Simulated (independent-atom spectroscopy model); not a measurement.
**Microprobe k-ratios of KLi₆IrO₆**

Material: KLi₆IrO₆, density 4.282 g/cm³ (from a DFT-relaxed cell). Simulated microprobe data: single-scattering Monte Carlo (8000 tracks, Dirac elastic cross sections, Joy-Luo stopping), k-ratios against notional pure-element standards, absorption on the way out, no fluorescence or Coster-Kronig feeding. H to Be give no line. Absorption of lines under 1 keV comes from tables that are poor there, so their k-ratios are uncertain by tens of per cent; lines near an edge of the matrix are ill-defined too.

Beam 20 keV at normal incidence, take-off angle 52.5°.

| line | mass share (%) | k-ratio | k / mass fraction | escaping fraction | mean depth (nm) |
| --- | --- | --- | --- | --- | --- |
| K Kα | 10.6 | 0.0891 | 0.84 | 0.75 | 590 |
| Ir Mα | 52.1 | 0.466 | 0.89 | 0.77 | 620 |
| O Kα | 26.0 | 0.0939 | 0.36 | 0.18 | 660 |

Run: 0.58 s of CPU time on 1 thread of Intel(R) Xeon(R) Processor @ 2.60GHz (shared host), peak memory 0.87 GiB. The time includes the standards where they had not yet been cached.
